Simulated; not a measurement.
**Point defect: Pd on a Si site in Si**

These are results of DFT PBE, scalar-relativistic, plane waves, PAW, not measurements. (420 eV cutoff, 2×2×2 k-mesh, shifted by half a step, Gaussian smearing of 0.01 eV, collinear spin in charge +1, -1 alone)

Host crystal, relaxed:

```yaml
crystal:
  lattice:
    - [0.00000, 2.73505, 2.73505]
    - [2.73505, 0.00000, 2.73505]
    - [2.73505, 2.73505, 0.00000]
  atoms:
    - { symbol: Si, position: [0.75000, 0.75000, 0.75000] }
    - { symbol: Si, position: [0.50000, 0.50000, 0.50000] }
```

Supercell of 32 atoms, rows in host cell vectors: -1 3 -1; 3 -1 -1; -1 -1 -1. Atoms relax at the host's cell from a start displaced at random by 0.06 Å near the defect, so other minima may exist. The cell is small, so energies carry finite-size errors of tenths of an eV. The host's Kohn–Sham gap is 0.61 eV. Atoms are taken from and returned to the elements' standard states. Charged cells are corrected for image charges with the computed static dielectric tensor (mean 13.0) and aligned with the host's potential at far atoms (alignment terms reach 0.26 eV; the program doubts the alignment in some charges, where it is up to 0.26 eV). No band-filling term is added, and the Fermi level counts from the host's valence band top.

Defect: Pd on a Si site set at (0.750, 0.750, 0.750) of the host cell. Before relaxation its nearest neighbours are 4 Si at 2.37 Å.

```tsv
charge	E_f at the valence band top (eV)	over the neutral state (eV)	moment (μB)	largest move (Å)	atoms near the site
+2	1.40	0.32	0.00	0.06	4 Si at 2.42 Å
+1	1.00	-0.08	0.50	0.04	4 Si at 2.40 Å
0	1.08	0.00	0.00	0.05	4 Si at 2.38 Å
-1	1.58	0.50	0.50	0.09	4 Si at 2.36 Å
```

Among the charges computed the stable one is +1 at the valence band top, changing to 0 at 0.08 eV, changing to -1 at 0.50 eV. In charge +2 the extra carrier would gain by moving to a band edge of the host, so it isn't bound in the gap. In charge +1, 0 the cell has partly filled bands: a level of the defect may be part filled, the carrier may sit in the host's bands, or levels may cross between the k points, so transitions that involve it are doubtful. Without the alignment that the program doubts, the level (0/-1) would lie at 0.76 eV, outside the gap, so these runs don't decide whether the defect changes charge there. Fractional moments come from partly filled bands of the small cell.

Cost: 5 runs of about 9.9 core-minutes in all, on Intel Xeon 6975P-C (Granite Rapids) (shared hosts).